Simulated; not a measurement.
SiB6:

```xyz
7
Lattice="4.1300 0.0000 0.0000 0.0000 4.1300 0.0000 0.0000 0.0000 4.1300" Properties=species:S:1:pos:R:3 pbc="T T T"
Si    0.0000    0.0000    0.0000
B     2.0650    2.0650    3.2627
B     2.0650    2.0650    0.8673
B     2.0650    3.2627    2.0650
B     3.2627    2.0650    2.0650
B     2.0650    0.8673    2.0650
B     0.8673    2.0650    2.0650
```

Base run:

| Quantity | Value |
| --- | --- |
| Program | unnamed code |
| Functional | r2SCAN |
| Potentials or basis | built-in PAW |
| Cutoff | 500 eV |
| Density cutoff | 2000 eV |
| k mesh | 7 × 7 × 7 |
| Occupations | fermi-dirac, width 0.05 eV |
| Spin | no spin polarisation |

Its results: band gap on the k mesh 0.55 eV, indirect (least direct gap 1.69 eV); pressure 3.6 GPa; largest force 2.637 eV/Å.

**Question.** The run is repeated on the same cell with these changes: functional from r2SCAN to BLYP; cutoff from 500 eV to 420 eV; density cutoff from 2000 eV to 1680 eV. What comes out?

**Answer.** Band gap on the k mesh 0.51 eV, indirect (least direct gap 1.57 eV); pressure 7.3 GPa; largest force 2.592 eV/Å.

Caveats: odd divisions of the mesh miss points on the zone boundary, where band edges often lie, so the gap on the mesh can be too wide; the PAW data sets come from PBE, with cores solved anew for the run's functional, which leaves a small shift of forces and pressure; the density of states is complete only up to the lowest level of the last band computed; forces of over 1 eV/Å show positions far from the minimum, so gaps and moduli don't describe the material at rest (some runs); the potentials were made for another functional, which shifts forces and pressure (some runs).

A k mesh can miss the band edges.

Not every run made on this cell is shown here.

Cost: of two timed runs behind this (inputs of 7 atoms), the shorter took 2.9 s of wall time and the longer 5.5 s, on 4 threads of Arm Neoverse V1. Launch command: `dft run input.yaml --threads 4 --pin off --max-ram 11264MiB --backend cpu --events-out ev --progress --plain --runs-dir out`. The hosts were shared with other jobs. The program was a development build.
